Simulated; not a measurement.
Theory: DFT PBE, scalar-relativistic, plane waves, PAW. Settings: cutoff 420 eV, Γ-centred meshes spaced at most about 0.3 Å⁻¹, and about 0.25 Å⁻¹ or finer for metals (2π included), Gaussian smearing. No spin polarisation in the final relaxations.

These are static total energies at zero pressure.

Two forms of AlRh were relaxed alike.

A.

```
Al Rh
1.0
     2.94108    0.00000    0.00000
    -1.47054    2.54705    0.00000
     0.00000    0.00000    3.82244
Al Rh
1 1
Direct
  0.00000 0.00000 0.00000
  0.33333 0.66667 0.50000
```

B.

```
Al Rh
1.0
     3.00111    0.00000    0.00000
     0.00000    3.00111    0.00000
     0.00000    0.00000    3.00111
Al Rh
1 1
Direct
  0.00000 0.00000 0.00000
  0.50000 0.50000 0.50000
```

**Question.** Which would you expect to be lower, and how large is the difference?

**Answer.** B is lower, by 288 meV/atom. A has space group P-6m2 (No. 187), 14.3 Å³/atom and no gap on its mesh; B has the caesium chloride type, space group Pm-3m (No. 221), 13.5 Å³/atom and no gap. Counting all near atoms (those within 1.25 times the shortest distance at each site; a plus sign parts nearer from farther groups), A has Al 6+6, Rh 6+6 and B has Al 8+6, Rh 8+6. The denser one is the lower, and pressure would at first widen the difference. Origin: A was invented; B is a Materials Project cell, relaxed.

Cells relaxed within their symmetry can be saddle points.

Cost: of two of the runs behind this (PBE cell relaxation; inputs of 2 atoms), the shorter needed 15 s of wall time and the longer 1.7 min, on one thread of Intel Xeon Platinum 8259CL (Skylake/Cascade Lake). Launch command: `dft run input.yaml --threads 1 --pin off --max-ram 2560MiB --backend cpu --events-out ev --progress --plain --runs-dir out`. The hosts were shared, so the times are rough. The program was a development build.
